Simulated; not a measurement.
**EuCd2P2: Cd vacancy**

Level of theory: PBE, collinear spin, scalar-relativistic; plane waves to 420 eV (PAW set soft_2), k-mesh 3×3×3.

The relaxed host crystal (no gap at this level of theory):

```yaml
crystal:
  lattice:
    - [4.35880, 0.00000, 0.00000]
    - [-2.17940, 3.77483, 0.00000]
    - [0.00000, 0.00000, 7.09404]
  atoms:
    - { symbol: Cd, position: [0.66667, 0.33333, 0.36077] }
    - { symbol: Cd, position: [0.33333, 0.66667, 0.63923] }
    - { symbol: Eu, position: [0.00000, 0.00000, 0.00000] }
    - { symbol: P, position: [0.66667, 0.33333, 0.75640] }
    - { symbol: P, position: [0.33333, 0.66667, 0.24360] }
```

Supercell of 20 atoms, rows of the matrix [[0,0,1],[2,2,0],[-2,0,0]] times the cell vectors; Cd vacancy at (0.667, 0.333, 0.361) in fractions of the cell above. Atoms are relaxed at the host's cell, from a start shaken by 0.05 Å near the defect. The cell loses 1 of its 8 Cd, so this is a heavily defective crystal.

Question: How does the lattice relax around the defect?

Answer: Distances from the empty Cd site (Å), by shell of the perfect crystal:

| shell | perfect crystal | relaxed, charge 0 |
| --- | --- | --- |
| 3 P | 2.65 | 2.66 |
| 1 P | 2.81 | 2.97 |
| 3 Cd | 3.20 | 2.97 |

| charge | moment of the cell (μB) | gap of the cell on the mesh (eV) |
| --- | --- | --- |
| 0 | 26.08 | 0.00 |

At charge 0 the unpaired electrons sit on atoms with moments (μB): 4 Eu of 6.60.

Formation energy of the neutral defect: 0.63 eV, taking atoms from and to the elements' standard states (no corrections for gases), so it belongs to those chemical potentials alone.

Relaxed cell at charge 0:

```
EuCd2P2 V_Cd charge 0
1.0
     0.0000    0.0000    7.0940
     4.3588    7.5497    0.0000
    -8.7176    0.0000    0.0000
Cd Eu P
7 4 8
Direct
  0.3596 0.1752 0.8374
  0.3595 0.6639 0.3262
  0.3595 0.6639 0.8374
  0.6180 0.3227 0.6438
  0.6180 0.3227 0.1786
  0.6443 0.8344 0.6670
  0.6180 0.8576 0.1786
  0.0084 0.0043 0.4971
  0.0084 0.0043 0.0068
  0.0084 0.4945 0.4971
  0.9975 0.5010 0.0003
  0.7787 0.1677 0.3337
  0.7555 0.1701 0.8349
  0.7555 0.6665 0.3313
  0.7555 0.6665 0.8349
  0.2398 0.3345 0.6674
  0.2398 0.3345 0.1668
  0.2456 0.8344 0.6670
  0.2398 0.8340 0.1668
```

Caveats: 4f shell without a U, which puts 4f levels too near the Fermi level; open f or d shells may hold a state above the lowest; small supercell, so energies and levels can be off by tenths of an eV; one random start near the defect, so other minima are possible.

Wall times, where recorded: PBE cell relaxation (5 atoms), 26 s; PBE single point (20 atoms), 29 s; PBE relaxation (19 atoms), 7.9 min. They ran on 8 threads of Arm Neoverse V1. Launch command: `dft run input.yaml --threads 8 --pin off --max-ram 14336MiB --backend cpu --events-out ev --progress --plain --runs-dir out`. The times give a sense of scale, and aren't a controlled comparison. The machines were shared, so the times are rough. The program was a development build.
